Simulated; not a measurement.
**Na3YCl6: properties at the relaxed cell**

An exercise on one series of results from a longer session: the logs are not shown, and one member is left open.

Method: DFT PBE, scalar-relativistic, plane waves, PAW.

## The starting structure

The structure is trigonal, space group R-3 (No. 148). The conventional cell has a = 7.123 Å, b = 7.123 Å, c = 18.864 Å, α = 90.00°, β = 90.00°, γ = 120.00°. Na (site symmetry 3) is surrounded by 6 Cl at 2.78 to 3.00 Å. Na (site symmetry -3) has 6 Cl at 2.86 Å as nearest neighbours. Y (site symmetry -3) has 6 Cl at 2.65 Å as nearest neighbours. Around Cl (site symmetry 1) lie 1 Y at 2.65 Å and 3 Na at 2.78 to 3.00 Å.

As a file:

```cif
data_structure
_symmetry_space_group_name_H-M 'R-3:H'
_symmetry_Int_Tables_number 148
_cell_length_a 7.1226
_cell_length_b 7.1226
_cell_length_c 18.8636
_cell_angle_alpha 90.000
_cell_angle_beta 90.000
_cell_angle_gamma 120.000
_cell_volume 828.78
loop_
_atom_site_label
_atom_site_type_symbol
_atom_site_symmetry_multiplicity
_atom_site_Wyckoff_symbol
_atom_site_fract_x
_atom_site_fract_y
_atom_site_fract_z
_atom_site_occupancy
Na1 Na 6 c 0.00000 0.00000 0.19867 1
Na2 Na 3 b 0.33333 0.66667 0.16667 1
Y1 Y 3 a 0.00000 0.00000 0.00000 1
Cl1 Cl 18 f 0.02086 0.30547 0.08574 1
```

It goes back to an entry of the Materials Project, which need not be the stable form.

This cell was relaxed beforehand with the same method: volume 27.63 Å³/atom, gap on the mesh 5.30 eV.

The first run:

File input.yaml:

```yaml
crystal:
  lattice:
    - [3.5613225134, 2.0561305118, 6.2878719615]
    - [-3.5613225134, 2.0561305118, 6.2878719615]
    - [0.0, -4.1122610236, 6.2878719615]
  atoms:
    - { symbol: Na, position: [0.801333329, 0.801333329, 0.801333329] }
    - { symbol: Na, position: [0.5, 0.5, 0.5] }
    - { symbol: Na, position: [0.198666671, 0.198666671, 0.198666671] }
    - { symbol: "Y", position: [0.0, 0.0, 0.0] }
    - { symbol: Cl, position: [0.2197297005, 0.6296423967, 0.8934006566] }
    - { symbol: Cl, position: [0.8934006566, 0.2197297005, 0.6296423967] }
    - { symbol: Cl, position: [0.6296423967, 0.8934006566, 0.2197297005] }
    - { symbol: Cl, position: [0.3703576033, 0.1065993434, 0.7802702995] }
    - { symbol: Cl, position: [0.1065993434, 0.7802702995, 0.3703576033] }
    - { symbol: Cl, position: [0.7802702995, 0.3703576033, 0.1065993434] }
basis:
  ecutwfc: 500
kpoints:
  mp_grid: { grid: [6, 6, 6] }
  band_path:
    path:
      - [[0.0, 0.0, 0.0], [-0.5, -0.5, -0.5], [-0.5, -0.23795242, -0.76204758]]
      - [[-0.23795242, 0.23795242, -0.5], [0.0, 0.0, -0.5], [0.0, 0.0, 0.0], [0.0, 0.36897621, -0.36897621]]
      - [[-0.36897621, 0.0, -0.63102379], [-0.5, 0.0, -0.5], [0.0, 0.0, 0.0]]
    npoints: 14
hamiltonian:
  xc: r2scan
scf:
  occupations: { method: gaussian, width: 0.02 }
  n_extra_bands: 25
output:
  forces: true
  stress: true
  eigenvalues: true
  populations: true
  dos: { projected: true, de: 0.02, nscf_kmesh: { grid: [9, 9, 9] } }
  bader: true
  write_density: true
  write_potential: true
  elf: true
  volumetric_format: npy
```

Launch:

```bash
$ dft run input.yaml --threads 2 --pin off --max-ram 5120MiB --backend cpu --events-out ev --progress --plain --runs-dir out
```

Among the steps run: Level of theory: r2SCAN; Level of theory: PBE with spin-orbit coupling; The same geometry with LDA.

One of the session's tables, all rows but one given; the rest of the session is left out.

| level | gap (eV) | pressure (GPa) |
| --- | --- | --- |
| PBE | 5.30 | 0.0 |
| r2SCAN | 5.86 | -0.8 |
| PBE with spin-orbit coupling | ? | ? |
| LDA | 5.03 | -2.8 |

**Question.** Estimate the row for PBE with spin-orbit coupling.

**Answer.** gap (eV): 5.28; pressure (GPa): 0.0. In the column «gap (eV)» it lies between LDA (5.03) and PBE (5.30).

All at the geometry relaxed with the first.

Wall-clock times with 10 atoms in the input, where recorded: PBE cell relaxation, 82 s; LDA single point, 2 min; r2SCAN single point, 3.3 min; PBE single point with spin-orbit coupling, 6.7 min. They ran on 2 threads of Arm Neoverse V2. Each time covers all that its run computed. The hosts were shared, and the program was a development build.
